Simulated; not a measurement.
BiClO:

```
Bi Cl O
1.0
     3.88551    0.00000    0.00000
     0.00000    3.88551    0.00000
     0.00000    0.00000    7.34890
Bi Cl O
2 2 2
Cartesian
  0.0000 1.9428 4.9308
  1.9428 0.0000 2.4181
  1.9428 0.0000 6.2671
  0.0000 1.9428 1.0818
  1.9428 1.9428 3.6745
  0.0000 0.0000 3.6745
```

Base run:

| Item | Value |
| --- | --- |
| Program | unnamed code |
| Functional | r2SCAN |
| Potentials or basis | built-in PAW |
| Cutoff | 500 eV (not typed: the program's choice for these potentials) |
| k mesh | 7 × 7 × 4 |
| Occupations | fermi-dirac, width 0.05 eV |
| Spin | no spin polarisation |

Its results: band gap on the k mesh 3.05 eV, indirect (least direct gap 3.47 eV); pressure 1.3 GPa; largest force 0.039 eV/Å.

Q: The run is repeated on the same cell with these changes: functional from r2SCAN to LDA; cutoff from 500 eV (not typed: the program's choice for these potentials) to 420 eV (not typed: the program's choice for these potentials). What comes out?

A: Band gap on the k mesh 2.49 eV, indirect (least direct gap 2.85 eV); pressure -3.1 GPa; largest force 0.120 eV/Å.

r2SCAN gives the wider gap, since meta-GGAs in the generalised Kohn-Sham scheme recover part of the derivative discontinuity.

Caveats: spin-orbit coupling is left out, which as a rule narrows the gap of such compounds by several tenths of an eV; the PAW data sets come from PBE, with cores solved anew for the run's functional, which leaves a small shift of forces and pressure.

Wall-clock times with 6 atoms in the input: LDA band structure, 17 s; r2SCAN band structure, 24 s. They ran on 2 threads of Arm Neoverse V2. Launch command: `dft run input.yaml --threads 2 --pin off --max-ram 5632MiB --backend cpu --events-out ev --progress --plain --runs-dir out`. The times give a sense of scale, and aren't a controlled comparison. The hosts were shared, and the program was a development build.
